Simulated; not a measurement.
The system is Li3Ga2.

```
Ga Li
1.0
     2.18350    1.26064    4.63200
    -2.18350    1.26064    4.63200
     0.00000   -2.52129    4.63200
Ga Li
2 3
Direct
  0.19870 0.19870 0.19870
  0.80130 0.80130 0.80130
  0.00000 0.00000 0.00000
  0.59500 0.59500 0.59500
  0.40500 0.40500 0.40500
```

| Item | Value |
| --- | --- |
| Program | unnamed code |
| Task | single point |
| Functional | PBE |
| Potentials or basis | built-in PAW |
| Cutoff | 420 eV (not typed: the program's choice for these potentials) |
| k mesh | 7 × 7 × 7 |
| Occupations | fermi-dirac, width 0.05 eV |
| Spin | no spin polarisation |

On this cell: pressure 0.0 GPa; largest force 0.202 eV/Å; band gap on the k mesh none (metal or under the smearing width).

The same run follows on a disturbed copy (atoms moved at random, drawn with an rms of 0.05 Å):

```
CELL_PARAMETERS angstrom
2.18350 1.26064 4.63200
-2.18350 1.26064 4.63200
0.00000 -2.52129 4.63200
ATOMIC_POSITIONS crystal
Ga 0.20463 0.20451 0.19670
Ga 0.79319 0.79369 0.79934
Li 0.00604 0.00489 0.98828
Li 0.59315 0.59888 0.59854
Li 0.40465 0.39560 0.41595
```

What does the disturbed cell give?

The energy (extrapolated to zero smearing) moves by +0.2 meV/atom; pressure -0.2 GPa; largest force 0.171 eV/Å; band gap on the k mesh none (metal or under the smearing width).

Forces on the atoms (eV/Å):
```
Ga  -0.023 -0.142 -0.041
Ga   0.045  0.051  0.157
Li  -0.003 -0.140 -0.025
Li   0.038  0.094 -0.026
Li  -0.057  0.138 -0.066
```

Stress tensor (GPa, compression positive):
```
-0.13 -0.05 -0.03
-0.05  0.13  0.02
-0.03  0.02 -0.52
```

Timing: of two timed runs behind this (PBE single point; inputs of 5 atoms), the shorter needed 1.7 s of wall time and the longer 9.5 s, on 2 threads of Intel Xeon Platinum 8581C (Emerald Rapids). Launch command: `dft run input.yaml --threads 2 --pin off --max-ram 5120MiB --backend cpu --events-out ev --progress --plain --runs-dir out`. The hosts were shared with other jobs. The program was a development build.
